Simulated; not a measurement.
Time and memory for KAuCl₄

```yaml
crystal:
  lattice:
    - [8.619, 0.0, 0.0]
    - [0.0, 6.35, 0.0]
    - [-1.2128487404, 0.0, 12.1084086045]
  atoms:
    - { symbol: K, position: [0.78687, 0.45331, 0.31727] }
    - { symbol: K, position: [0.21313, 0.95331, 0.18273] }
    - { symbol: K, position: [0.21313, 0.54669, 0.68273] }
    - { symbol: K, position: [0.78687, 0.04669, 0.81727] }
    - { symbol: Au, position: [0.0, 0.5, 0.0] }
    - { symbol: Au, position: [0.0, 0.0, 0.5] }
    - { symbol: Au, position: [0.5, 0.5, 0.0] }
    - { symbol: Au, position: [0.5, 0.0, 0.5] }
    - { symbol: Cl, position: [0.87162, 0.79495, 0.04868] }
    - { symbol: Cl, position: [0.12838, 0.29495, 0.45132] }
    - { symbol: Cl, position: [0.12838, 0.20505, 0.95132] }
    - { symbol: Cl, position: [0.87162, 0.70505, 0.54868] }
    - { symbol: Cl, position: [0.66787, 0.24381, 0.06909] }
    - { symbol: Cl, position: [0.33213, 0.74381, 0.43091] }
    - { symbol: Cl, position: [0.33213, 0.75619, 0.93091] }
    - { symbol: Cl, position: [0.66787, 0.25619, 0.56909] }
    - { symbol: Cl, position: [0.50661, 0.65392, 0.16987] }
    - { symbol: Cl, position: [0.49339, 0.15392, 0.33013] }
    - { symbol: Cl, position: [0.49339, 0.34608, 0.83013] }
    - { symbol: Cl, position: [0.50661, 0.84608, 0.66987] }
    - { symbol: Cl, position: [0.09697, 0.45301, 0.18017] }
    - { symbol: Cl, position: [0.90303, 0.95301, 0.31983] }
    - { symbol: Cl, position: [0.90303, 0.54699, 0.81983] }
    - { symbol: Cl, position: [0.09697, 0.04699, 0.68017] }
kpoints:
  mp_grid: { grid: [4, 5, 3] }
scf:
  occupations: { method: fermi_dirac, width: 0.02 }
hamiltonian:
  xc: pbe
  pseudopotentials: { kind: paw }
output:
  forces: true
  stress: true
  populations: true
  efg:
    quadrupole_moments_barn: { K: 0.0603, Au: 0.547, Cl: -0.08112 }
    contact_densities: true
  write_density: true
  write_potential: true
  elf: true
  volumetric_format: npy
relax:
  f_tol: 0.02
  max_steps: 60
```

```sh
dft run input.yaml --threads 1 --pin off --max-ram 3072MiB --backend cpu --events-out ev --progress --plain --runs-dir out
```

It runs on 1 thread of Arm Neoverse V2 (aarch64; 8 cores open to the job, memory cap 3.0 GiB, no GPU), a shared host with a load of 0.6 a core.

(1) Estimate the wall time and the peak memory.

Answers

(1) About 5.7 min of wall time (5.7 min of CPU time) and 1.9 GiB. The run holds 224 valence electrons in 136 bands, about 12937 plane waves a k-point and 21 irreducible k-points, and took 15 SCF iterations, over 3 ionic steps. Times on a shared host vary by tens of per cent.
